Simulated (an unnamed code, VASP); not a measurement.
**Two plane-wave programs on LiTaO3**

File INCAR:

```
PREC = Accurate
ENCUT = 600
EDIFF = 1E-6
ISMEAR = -1
SIGMA = 0.05
LREAL = False
LASPH = True
NELM = 100
ALGO = Fast
ISIF = 3
LWAVE = False
LCHARG = False
GGA = RE
IBRION = 2
NSW = 60
EDIFFG = -0.005
```

File KPOINTS:

```
Automatic mesh
0
Gamma
  5 5 5
```

The input POSCAR:

```
LiTaO3
1.0
    2.5770000000      1.4878316437      4.5943333333
   -2.5770000000      1.4878316437      4.5943333333
    0.0000000000     -2.9756632874      4.5943333333
Ta O Li
2 6 2
Direct
    0.4991000000      0.4991000000      0.4991000000
    0.9991000000      0.9991000000      0.9991000000
    0.1363000000      0.7735700000      0.3807300000
    0.7735700000      0.3807300000      0.1363000000
    0.3807300000      0.1363000000      0.7735700000
    0.8807300000      0.2735700000      0.6363000000
    0.6363000000      0.8807300000      0.2735700000
    0.2735700000      0.6363000000      0.8807300000
    0.2192000000      0.2192000000      0.2192000000
    0.7192000000      0.7192000000      0.7192000000
```

The input input.yaml:

```yaml
crystal:
  lattice:
    - [2.577, 1.4878316437, 4.5943333333]
    - [-2.577, 1.4878316437, 4.5943333333]
    - [0.0, -2.9756632874, 4.5943333333]
  atoms:
    - { symbol: Ta, position: [0.4991, 0.4991, 0.4991] }
    - { symbol: Ta, position: [0.9991, 0.9991, 0.9991] }
    - { symbol: O, position: [0.1363, 0.77357, 0.38073] }
    - { symbol: O, position: [0.77357, 0.38073, 0.1363] }
    - { symbol: O, position: [0.38073, 0.1363, 0.77357] }
    - { symbol: O, position: [0.88073, 0.27357, 0.6363] }
    - { symbol: O, position: [0.6363, 0.88073, 0.27357] }
    - { symbol: O, position: [0.27357, 0.6363, 0.88073] }
    - { symbol: Li, position: [0.2192, 0.2192, 0.2192] }
    - { symbol: Li, position: [0.7192, 0.7192, 0.7192] }
hamiltonian:
  xc: revpbe
  pseudopotentials: { kind: paw }
kpoints:
  mp_grid: { grid: [5, 5, 5] }
scf:
  occupations: { method: fermi_dirac, width: 0.05 }
output:
  forces: true
  stress: true
  eigenvalues: true
relax:
  f_tol: 0.01
  max_steps: 40
  cell: { stress_tol: 0.05 }
```

Alike in both runs: task relaxation of cell and atoms; functional revPBE; k mesh 5 × 5 × 5; occupations fermi-dirac, width 0.05 eV; no spin polarisation.

```csv
,VASP,unnamed code
version,VASP 6.6.1,unnamed code
potentials or method,"VASP PAW PBE potentials, release 64 (Ta_pv, O, Li_sv)",unnamed-code PAW
plane-wave cutoff (eV),600,420
valence electrons in the cell,64,68
```

```tsv
	VASP	unnamed code	unnamed code less VASP
gap on the k mesh at the Fermi level, each at its own relaxed structure (eV)	3.72	3.81	+0.092
relaxed volume (Å³/atom)	11.08	11.10	+0.018
relaxed cell length with the largest relative difference (Å)	5.561	5.564	+0.0028
energy change over the relaxation (meV/atom)	-12	-12	+0.3
```

The two sets of potentials don't hold the same shells in valence.

Caveats: spin-orbit coupling is left out, which moves the levels of the heavy elements; the cutoff is under 1.25 times the usual one of these potentials, so pressure, stress and relaxed cells hold a basis-set (Pulay) error (VASP); the PAW data sets were made with another functional, which shifts forces and pressure a little (VASP); an odd mesh through Γ misses points on the zone boundary, where band edges often lie (VASP); odd divisions of the mesh miss points on the zone boundary, where band edges often lie, so the gap on the mesh can be too wide (unnamed code); the plane-wave basis is chosen anew once the cell has moved, so the energies of steps on either side of that aren't comparable (unnamed code); the pressure holds a Pulay correction of +0.6 GPa for the finite cutoff (unnamed code). Expect the measured gap to be larger: semilocal functionals such as revPBE lack the derivative discontinuity. revPBE gives volumes clearly too large for solids.

How long it took:

|  | VASP | unnamed code |
| --- | --- | --- |
| wall time | not given | 42 s |
| run on | 1 core | 4 threads |
| processor | Intel Xeon 6975P-C (Granite Rapids) | Arm Neoverse V1 |
| launch command | `mpirun -np 1 vasp_std > vasp.out` | `dft run input.yaml --threads 4 --pin off --max-ram 11264MiB --backend cpu --events-out ev --progress --plain --runs-dir out` |

Each time is that of a single run on a shared host, so it is rough. The unnamed code's time covers its whole relaxation, of 14 steps. The unnamed code was a development build. These times show the scale of the cost.
